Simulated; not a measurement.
All cells below were computed with PBE (plane-wave PAW, no spin polarisation, atoms fixed as given).

Question: Rank them by the largest positive Bader charge, smallest first.
A.
Be2Ag (420 eV, 7×7×7 mesh on the cell that ran, as a rule the primitive one, cold 0.0509 eV)
```cif
data_structure
_symmetry_space_group_name_H-M 'Fd-3m:1'
_symmetry_Int_Tables_number 227
_cell_length_a 6.3572
_cell_length_b 6.3572
_cell_length_c 6.3572
_cell_angle_alpha 90.000
_cell_angle_beta 90.000
_cell_angle_gamma 90.000
_cell_volume 256.92
loop_
_atom_site_label
_atom_site_type_symbol
_atom_site_symmetry_multiplicity
_atom_site_Wyckoff_symbol
_atom_site_fract_x
_atom_site_fract_y
_atom_site_fract_z
_atom_site_occupancy
Ag1 Ag 8 b 0.00000 0.00000 0.50000 1
Be1 Be 16 c 0.12500 0.12500 0.12500 1
```
B.
KCl (420 eV, 7×7×7 mesh on the cell that ran, as a rule the primitive one, fermi-dirac 0.1 eV)
Space group Fm-3m (No. 225). a = 6.296 Å, b = 6.296 Å, c = 6.296 Å, α = 90.00°, β = 90.00°, γ = 90.00°
```json
{"atom": "K", "site": "4a", "symmetry": "m-3m", "x": "0.0000", "y": "0.0000", "z": "0.0000"}
{"atom": "Cl", "site": "4b", "symmetry": "m-3m", "x": "0.5000", "y": "0.0000", "z": "0.0000"}
```
C.
Ga2Os (420 eV, 8×8×8 mesh on the cell that ran, as a rule the primitive one, fermi-dirac 0.1 eV)
Space group Fddd:1 (No. 70). a = 4.814 Å, b = 8.371 Å, c = 8.884 Å, α = 90.00°, β = 90.00°, γ = 90.00°
| atom | site | symmetry | x | y | z |
| --- | --- | --- | --- | --- | --- |
| Os | 8b | 222 | 0.7500 | 0.7500 | 0.7500 |
| Ga | 16f | .2. | 0.7500 | 0.4200 | 0.7500 |

Answer: C (+0.40 e), B (+0.84 e), A (+0.99 e).

Origins: KCl, a database entry at a rescaled volume; Ga2Os, a database entry at a rescaled volume; Be2Ag, a database entry at a rescaled volume. Caveats for one or more cells: no spin-orbit coupling, which can shift this gap by tenths of an eV.

Time and hardware: 3 timed runs behind this (inputs of 2 to 6 atoms) took 6.4 s to 1.9 min of wall time each, on one thread (processor not recorded). The program was a development build.
